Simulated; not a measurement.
Compressing HfCo: a fit and a missing row

HfCo, Pm-3m, a = 3.110 Å. The structure is a COD entry; whether it is the stable form wasn't checked. The program: PBEsol, PAW, 420 eV, Γ-centred 14×14×14 mesh on 2 atoms, Gaussian smearing 0.10 eV; no spin polarisation. Symmetry fixes shape and atoms, so the cell is only scaled; pressure is positive in compression.

```tsv
V (Å³/atom)	P (GPa)
13.236	?
13.687	20.34
14.138	12.53
14.589	5.80
15.040	0.00
15.492	-5.00
15.943	-9.31
16.544	-14.13
```

Q: Take V0 = 15.040 Å³/atom, fit the third-order Birch–Murnaghan form to the other rows, and predict the missing pressure.

A: With the Eulerian strain f = ½[(V0/V)^(2/3) − 1] and y = P/[3f(1 + 2f)^(5/2)], the form is the line y = B0 + 1.5 B0 (B0′ − 4) f. Rows (f, y): 0.03243, 178.7; 0.02105, 179.0; 0.01025, 179.3; -0.00977, 179.2; -0.01906, 179.4; -0.03078, 179.4. Means f = 0.0006867, y = 179.17; Σ(Δf)² = 0.003003, ΣΔfΔy = -0.02923; the slope is their ratio. y = 179.2 − 9.733 f GPa, so B0 = 179.2 GPa and B0′ = 4 + 2 × (-9.733)/(3 × 179.2) = 3.96. At V = 13.236, f = 0.04446, y = 178.77 and P = 29.50 GPa. The run gave 29.40 GPa, so the fit is 0.10 GPa too high, a small miss on the scale of the series.

Spin polarisation was left out, and a magnetic state may lie lower. Spin–orbit coupling is left out, which can shift energies with elements as heavy as these.

Wall times with 2 atoms in the input, where recorded: PBEsol single point (7 runs), 8.5 to 12 s each on one thread of Arm Neoverse N1; PBEsol cell relaxation, 15 s on 2 threads of Intel Xeon Platinum 8488C (Sapphire Rapids). This isn't a like-for-like benchmark. The hosts were shared, and the program was a development build.
